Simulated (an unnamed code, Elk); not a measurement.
# Co: near-edge spectrum at the Co L3 edge

```
Co
1.0
     0.00000    1.75666    1.75666
     1.75666    0.00000    1.75666
     1.75666    1.75666    0.00000
Co
1
Direct
  0.00000 0.00000 0.00000
```

Conventional cell: a = 3.513 Å, b = 3.513 Å, c = 3.513 Å, α = 90.00°, β = 90.00°, γ = 90.00°. Around Co (atom 1) lie 12 Co at 2.48 Å.

Structure from Materials Project entry mp-102 (possibly hypothetical), not relaxed further.

Runs of this kind can end on a higher state of the open shell or of the magnetic order, so this needn't be the ground state of the method.

Level of theory: DFT, PBE, all-electron APW+lo, Dirac cores, scalar-relativistic bands with second-variational spin-orbit coupling in Elk 11.2.3 with local patches.

Numerical set-up: a Γ-centred 16×16×16 k mesh, Fermi–Dirac smearing of 0.272 eV, R·Kmax = 8 on the mean sphere radius, lmax = 10, spin-polarised from start moments Co up, magnetisation along z, ending with a spin moment of 1.46 μB in the cell; the unnamed code's LAPW agrees with Elk's plain run of this crystal in finding no gap and within 0.2 μB a magnetic atom in the moment (where the two part, Elk's levels and gaps are left out); second-variational spin–orbit splittings of p shells run somewhat low.

The Co 2p shell is put among the bands by a local orbital, and Im ε is summed over dipole transitions between independent particles: no core hole and no many-body shifts, Lorentzian width 0.27 eV, then smoothed by a Gaussian of σ = 0.45 eV. The mean is that of the xx, yy and zz components. Energies count from the threshold (the core level to the lowest empty state), 757 eV on the Kohn–Sham scale; measured edges lie higher. Transitions from the deeper spin–orbit partner start 14.9 eV higher and lie outside the range shown. Heights depend on the basis, and the smearing of the occupations adds weight just under the threshold. Peak positions grow less certain, by 1 to 2 eV, past some 12 eV over an onset, and fine ripples come from the finite k mesh.

Task: Where do the distinct peaks (prominence of 5 units or more within the range shown) of the orientation-averaged spectrum lie (height, with the largest as 100)?

Result: 1.0 eV (100).

Task: Tabulate the spectrum, scaled to 100 at the maximum of the mean.

Result: 
```csv
E − threshold (eV),mean
-1.5,7
-0.4,34
0.6,92
1.7,71
2.7,30
3.8,19
4.8,14
5.9,10
6.9,13
8.0,16
9.0,13
10.1,13
11.1,16
12.2,16
13.2,17
```

Wall-clock times: unnamed code, 32 s, on one thread of Arm Neoverse N1 or Arm Neoverse V2 (where recorded). Each time covers all that its run computed. Some hosts were shared, and the unnamed code was a development build.
